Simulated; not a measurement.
## NbN: energy less free atoms and pressure against volume per atom

All results are calculated. Periodic Kohn-Sham DFT of a crystal at fixed atoms; pressure and stress are positive in compression; the energy is the free energy less that of spherical unpolarised free atoms; site moments are those in the method's own spheres, positive along +z.

Cell of the first row (space group P6_3/mmc, No. 194):
```
NbN
1.0
      2.9064     0.0000     0.0000
     -1.4532     2.5170     0.0000
      0.0000     0.0000     5.4249
Nb N
2 2
Direct
  0.33333 0.66667 0.25000
  0.66667 0.33333 0.75000
  0.00000 0.00000 0.00000
  0.00000 0.00000 0.50000
```

Settings of every row: method all-electron LAPW; functional LDA; relativity scalar; k mesh 13x13x6; filling fermi-dirac; smearing width 0.03 eV; basis error target 0.5 meV/atom; nucleus gaussian.

Atom start moment: 0 on all atoms.

```csv
row,volume per atom (Å³),energy less free atoms (eV/atom),pressure (GPa)
1,9.922,-11.5657,13.065
2,10.133,-11.5774,4.733
3,10.344,?,?
4,10.449,-11.5756,-6.186
5,10.661,-11.5632,-12.53
6,10.766,-11.554,-15.45
7,10.977,-11.53,-20.829
8,11.188,-11.4993,-25.645
```

Question: what energy less free atoms and pressure should row 3 give?

Worked fit of energy less free atoms. Take u = (V_r/V)^(2/3) − 1 with V_r = 10.661 Å³ an atom, which is twice the finite (Eulerian) strain; such expansions in the strain, on which the Birch-Murnaghan equation of state is built, carry the rest volume and the bulk modulus. The shown rows have u = 0.04906, 0.03444, 0.01348, 0, -0.00651, -0.01928, -0.03165. Least squares give energy less free atoms = −11.5632 − 1.2489 × u + 24.389 × u² eV/atom; a straight line predicts inner rows, each left out in turn, worse (root mean square 0.014 against 8.6e-05 eV/atom). The rows lie off it by 0.0001, -0.0001, 0.0000, 0.0000, 0.0000, 0.0001, -0.0001. Its lowest point lies at u = 0.0256, or V = 10.26 Å³ an atom, and the curvature there gives the bulk modulus at fixed shape and fractions, B = (4/9)(1 + u)² E″(u)/V = 356 GPa. Letting shape and atoms relax would as a rule lower it, by much in layered, chain or molecular crystals. The withheld row has u = 0.02033, so the fit gives −11.5632 − 1.2489 × (0.02033) + 24.389 × (0.02033)² = -11.5785 eV/atom.

The calculation gave -11.5786 eV/atom. The fit lies 0.0001 eV/atom (0.13 % of the column's range) above it, one unit of the last digit.

Worked fit of pressure. Take u = (V_r/V)^(2/3) − 1 with V_r = 10.661 Å³ an atom, which is twice the finite (Eulerian) strain; such expansions in the strain, on which the Birch-Murnaghan equation of state is built, carry the rest volume and the bulk modulus. The shown rows have u = 0.04906, 0.03444, 0.01348, 0, -0.00651, -0.01928, -0.03165. Least squares give pressure = −12.5498 + 455.875 × u + 1344.95 × u² GPa; a straight line predicts inner rows, each left out in turn, worse (root mean square 0.77 against 0.025 GPa). The rows lie off it by 0.012, -0.013, -0.026, 0.020, 0.011, 0.010, -0.014 (root mean square 0.016 GPa). The pressure vanishes at u = 0.0256, or V = 10.26 Å³ an atom, and there the bulk modulus at fixed shape and fractions is B = −V dP/dV = (2/3)(1 + u) dP/du = 359 GPa. Letting shape and atoms relax would as a rule lower it, by much in layered, chain or molecular crystals. The withheld row has u = 0.02033, so the fit gives −12.5498 + 455.875 × (0.02033) + 1344.95 × (0.02033)² = -2.726 GPa.

The calculation gave -2.744 GPa. The fit lies 0.018 GPa (0.046 % of the column's range) above it; its largest miss of a shown row is 0.026 GPa.

Time and hardware: 8 timed runs behind this (inputs of 4 atoms) needed 69 s to 1.8 min of wall time each (median 86 s), on one thread of Arm Neoverse V1 or Intel Xeon Platinum 8259CL (Skylake/Cascade Lake). Launch command: `dft run input.yaml --threads 1 --pin off --max-ram 4096MiB --backend cpu --events-out ev --progress --plain --runs-dir out`. The hosts were shared, so the times are rough. The program was a development build.
